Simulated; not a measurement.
Wanted: the native input for a run.

```
Task                                : band structure
Functional                          : HSE06
Potentials or basis                 : built-in PAW
Cutoff                              : 420 eV (not typed: the program's choice for these potentials)
k mesh                              : 6 × 6 × 6
Occupations                         : fermi-dirac, width 0.05 eV
Spin                                : no spin polarisation
Path                                : [["G", "L", "B1"], ["B", "Z", "G", "X"], ["Q", "F", "P1", "Z"], ["L", "P"]]
Points for each segment of the path : 4
```

Crystal: YCl.

```
CELL_PARAMETERS angstrom
1.87615 1.08320 9.17500
-1.87615 1.08320 9.17500
0.00000 -2.16639 9.17500
ATOMIC_POSITIONS crystal
Y 0.78317 0.78317 0.78317
Y 0.21683 0.21683 0.21683
Cl 0.61170 0.61170 0.61170
Cl 0.38830 0.38830 0.38830
```

One way to write it, as run:

input

```
crystal:
  lattice:
    - [1.87615, 1.0831957075, 9.175]
    - [-1.87615, 1.0831957075, 9.175]
    - [0.0, -2.1663914151, 9.175]
  atoms:
    - { symbol: "Y", position: [0.78317, 0.78317, 0.78317] }
    - { symbol: "Y", position: [0.21683, 0.21683, 0.21683] }
    - { symbol: Cl, position: [0.6117, 0.6117, 0.6117] }
    - { symbol: Cl, position: [0.3883, 0.3883, 0.3883] }
hamiltonian:
  xc: hse06
  pseudopotentials: { kind: paw }
kpoints:
  mp_grid: { grid: [6, 6, 6] }
  band_path:
    path:
      - [[0.0, 0.0, 0.0], [0.5, 0.0, 0.0], [0.5, 0.1759586935, -0.1759586935]]
      - [[0.8240413065, 0.5, 0.1759586935], [0.5, 0.5, 0.5], [0.0, 0.0, 0.0], [0.3379793468, 0.0, -0.3379793468]]
      - [[0.6620206532, 0.3379793468, 0.0], [0.5, 0.5, 0.0], [0.6620206532, 0.6620206532, 0.1759586935], [0.5, 0.5, 0.5]]
      - [[0.5, 0.0, 0.0], [0.8240413065, 0.3379793468, 0.3379793468]]
    npoints: 4
scf:
  occupations: { method: fermi_dirac, width: 0.05 }
  n_extra_bands: 10
output:
  forces: true
  stress: true
  eigenvalues: true
  fatbands: false
```

It gave:

```yaml
Pressure: 1.8 GPa
Largest_force: 0.221 eV/Å
Band_gap_on_the_k_mesh: none (metal or under the smearing width)
```

Caveat: the PAW data sets come from PBE, with cores solved anew for the run's functional, which leaves a small shift of forces and pressure; the thresholds are loose for stress.

Wall time 2.7 min on 1 × NVIDIA H100 80GB HBM3 with 2 threads of AMD EPYC 7R13 Processor (Zen 3), with other jobs on the host, peak memory 4.8 GiB.
